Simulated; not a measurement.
Na2H4Pt: reading a single point

```
H Pt Na
1.0
    -2.67310    2.67310    3.44916
     2.67310   -2.67310    3.44916
     2.67310    2.67310   -3.44916
H Pt Na
4 1 2
Direct
  0.21400 0.21400 0.42800
  0.21400 0.78600 0.00000
  0.78600 0.78600 0.57200
  0.78600 0.21400 0.00000
  0.00000 0.00000 0.00000
  0.75000 0.25000 0.50000
  0.25000 0.75000 0.50000
```

Single point with PBE, no spin polarisation. Cutoff 420 eV, PAW datasets, 7×7×7 Γ-centred k mesh, cold filling (width 0.0313 eV).

Q: Which atom feels the largest force, and which way?

A: The largest is on H4 (and as large on other atoms): 0.66 eV/Å, components (0.47, -0.47, 0.00). It makes 180° with the line to a nearest neighbour, Pt5 at 1.62 Å, pointing away from it.

Q: What is the band gap?

A: The gap is 2.13 eV, indirect (the least direct gap found is 2.15 eV). A semilocal functional usually gives too small a gap.

Q: What does the stress say?

A: The pressure is 1.1 GPa (compression positive), so with the atoms held at these fractions the cell would first expand. The principal stresses -1.4, 2.4, 2.4 GPa differ, so its shape would change too.

Q: What do density and ELF say about some of the short contacts?

A: H–Pt at 1.62 Å: least valence density 0.98 e/Å³ and ELF 0.51 there. Na–H at 2.57 Å: least valence density 0.06 e/Å³ and ELF 0.04 there, a closed-shell (ionic or weak) contact. Both are smooth PAW fields, read partly inside the augmentation spheres.

Q: Give the Bader charges.

A: Bader charges in e: Na +0.85, H -0.34, Pt -0.35. In the mean Na gives up most and Pt takes most.

Origin: a database entry at a rescaled volume. Caveats: no spin-orbit coupling, which can shift this gap by tenths of an eV.

Run time: the run behind this (7 atoms in its input) took 63 s of wall time on one thread (processor not recorded). The program was a development build.
